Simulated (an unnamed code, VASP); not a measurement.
**ZrN in VASP and in the unnamed code**

```
Zr N
1.0
     0.00000    2.30000    2.30000
     2.30000    0.00000    2.30000
     2.30000    2.30000    0.00000
Zr N
1 1
Cartesian
  2.3000 2.3000 2.3000
  0.0000 0.0000 0.0000
```

Alike in both runs: task single point; functional PBEsol; k mesh 10 × 10 × 10; occupations gaussian, width 0.1 eV; no spin polarisation.

```csv
,VASP,unnamed code
version,VASP 6.6.1,unnamed code
potentials or method,"VASP PAW PBE potentials, release 64 (Zr_sv_GW, N_GW)",unnamed-code PAW
plane-wave cutoff (eV),550,420
valence electrons in the cell,17,17
```

The unnamed code gave:

```
gap on the k mesh at the Fermi level (eV) : none
pressure (GPa)                            : -7.9
```

Problem. What did VASP give for the same quantities?

Solution. gap on the k mesh at the Fermi level (eV): none; pressure (GPa): -8.4.

A gap of «none» marks a metal or a gap that the smearing closes.

Caveats: the PAW data sets were made with another functional, which shifts forces and pressure a little (VASP); the pressure holds a Pulay correction of +0.4 GPa for the finite cutoff (unnamed code); the PAW data sets come from PBE, with cores solved anew for the run's functional, which leaves a small shift of forces and pressure (unnamed code).

Cost of the runs:

|  | VASP | unnamed code |
| --- | --- | --- |
| wall time | not given | 0.57 s |
| run on | 1 core | 2 threads |
| processor | Intel Xeon Platinum 8488C (Sapphire Rapids) | Intel Xeon 6975P-C (Granite Rapids) |
| launch command | `python run.py` | `dft run input.yaml --threads 2 --pin off --max-ram 5632MiB --backend cpu --events-out ev --progress --plain --runs-dir out` |

Each run was timed once on a host shared with other jobs, which can slow it. A time includes anything else that the run computed. The unnamed code was a development build. These times show the scale of the cost.
